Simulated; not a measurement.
Runs of the program on Ge. It takes space group Fmmm (No. 69, orthorhombic). Conventional cell: a = 5.261 Å, b = 5.771 Å, c = 10.231 Å, α = 90.00°, β = 90.00°, γ = 90.00°. Around Ge (site symmetry m2m) lie 5 Ge at 2.61 to 2.73 Å. Ge (site symmetry mm2) is surrounded by 6 Ge at 2.71 to 2.96 Å. This isn't the form of Ge at room conditions, which is diamond.

```tsv
task	level	potentials or basis	cutoff (eV)	basis error allowed	pressure (GPa)	V0 of scaled cells (Å³/atom)	B0 (GPa)	largest force (eV/Å)
band structure	LDA	all-electron LAPW, scalar-relativistic	247	0.002 eV/atom	-5.1	-	-	0.04
equation of state	PBEsol	all-electron LAPW, scalar-relativistic	-	0.001 eV/atom	-	18.46	77	-
equation of state	r2SCAN	all-electron LAPW, scalar-relativistic	-	0.002 eV/atom	-	(a)	77	-
band structure	PBEsol	all-electron LAPW, inner shells corrected to Dirac's equation	247	0.002 eV/atom	-3.5	-	-	0.04
band structure	PBEsol	all-electron LAPW, scalar-relativistic	247	0.002 eV/atom	-3.5	-	-	0.04
```

Alike in all rows: no spin polarisation; cell as given; k mesh 7 × 7 × 7; smearing fermi-dirac 0.05 eV.

Q: Fill in the values left out.

A: (a) 18.74.

Caveats: the cell was scaled at fixed shape and fractional positions, which overstates the stiffness of a crystal with free parameters, most of all of layers and chains (some runs).

Not every run made on this cell is shown here.

Wall-clock times with 4 atoms in the input: PBEsol band structure (2 runs), 33 s each; LDA band structure, 46 s; r2SCAN equation of state, 2.9 min; PBEsol equation of state, 4 min. They ran on 2 threads of Arm Neoverse V1 or Arm Neoverse V2. Each time covers all that its run computed. The hosts were shared, and the program was a development build.
